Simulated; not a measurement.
## Ir: the effect of functional

The system is Ir.

```xyz
2
Lattice="2.7876 0.0000 0.0000 -1.3938 2.4141 0.0000 0.0000 0.0000 4.5210" Properties=species:S:1:pos:R:3 pbc="T T T"
Ir    0.0000    1.6094    1.1303
Ir    1.3938    0.8047    3.3908
```

This isn't the form of Ir at room conditions, which is fcc.

The cell isn't the ideal one: volume scaled by 1.04.

Alike in all runs:

* Program: an electronic-structure code
* Task: single point
* Potentials or basis: all-electron LAPW, scalar-relativistic
* Cutoff: 268 eV (chosen from the basis error)
* Basis error allowed: 0.001 eV/atom
* k mesh: 11 × 11 × 6
* Occupations: fermi-dirac, width 0.05 eV
* Spin: no spin polarisation

```csv
functional,pressure (GPa)
LDA,-28.6
PBEsol,-23.6
r2SCAN,?
```

Problem. What does the run with functional r2SCAN give?

Solution. Pressure -20.1 GPa.

Wall-clock times with 2 atoms in the input: r2SCAN single point, 37 s; LDA single point, 38 s; PBEsol single point, 40 s. They ran on one thread of Intel Xeon at 2.7 GHz. Each time covers all that its run computed. The hosts were shared, and the program was a development build.
